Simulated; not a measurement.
Write the native input for the program that does the following.

| Quantity | Value |
| --- | --- |
| Task | relaxation of cell and atoms |
| Functional | BLYP |
| Potentials or basis | built-in PAW |
| Cutoff | 420 eV (not typed: the program's choice for these potentials) |
| k mesh | 11 × 11 × 11 |
| Occupations | fermi-dirac, width 0.05 eV |
| Spin | no spin polarisation |

Crystal: NbPd2.

```
Pd Nb
1.0
    -1.41761    1.97229    4.22047
     1.41761   -1.97229    4.22047
     1.41761    1.97229   -4.22047
Pd Nb
2 1
Direct
  0.33342 0.33342 0.00000
  0.66658 0.66658 0.00000
  0.00000 0.00000 0.00000
```

The cell comes from a database or a generator and needn't be the stable form of this composition.

The input as run:

input.yaml

```yaml
crystal:
  lattice:
    - [-1.417614195, 1.972290155, 4.22046575]
    - [1.417614195, -1.972290155, 4.22046575]
    - [1.417614195, 1.972290155, -4.22046575]
  atoms:
    - { symbol: Pd, position: [0.33342373, 0.33342373, 0.0] }
    - { symbol: Pd, position: [0.66657627, 0.66657627, 0.0] }
    - { symbol: Nb, position: [0.0, 0.0, 0.0] }
hamiltonian:
  xc: blyp
  pseudopotentials: { kind: paw }
kpoints:
  mp_grid: { grid: [11, 11, 11] }
scf:
  occupations: { method: fermi_dirac, width: 0.05 }
output:
  forces: true
  stress: true
  eigenvalues: true
  write_density: true
  write_potential: true
  elf: true
  volumetric_format: npy
relax:
  f_tol: 0.01
  max_steps: 40
  cell: { stress_tol: 0.05 }
```

Potentials or basis: built-in PAW.

Run with:

```bash
$ dft run input.yaml --threads 2 --pin off --max-ram 5632MiB --backend cpu --events-out ev --progress --plain --runs-dir out
```

Results of the run:

- Relaxed volume: 16.71 Å³/atom
- Relaxed cell: a = 4.964 Å, b = 4.964 Å, c = 4.964 Å, α = 145.98°, β = 132.34°, γ = 59.84°
- Space group after relaxing (to 0.05 Å): Immm (No. 71)
- Energy gained by relaxing: 33.3 meV/atom
- Ionic steps: 6
- Pressure after relaxing: 0.0 GPa
- Band gap on the k mesh: none (metal or under the smearing width)

Caveat: the plane-wave basis is chosen anew once the cell has moved, so the energies of steps on either side of that aren't comparable; the PAW data sets come from PBE, with cores solved anew for the run's functional, which leaves a small shift of forces and pressure.

Wall time 56 s on 2 threads of Arm Neoverse V2, with other jobs on the host, peak memory 0.55 GiB.
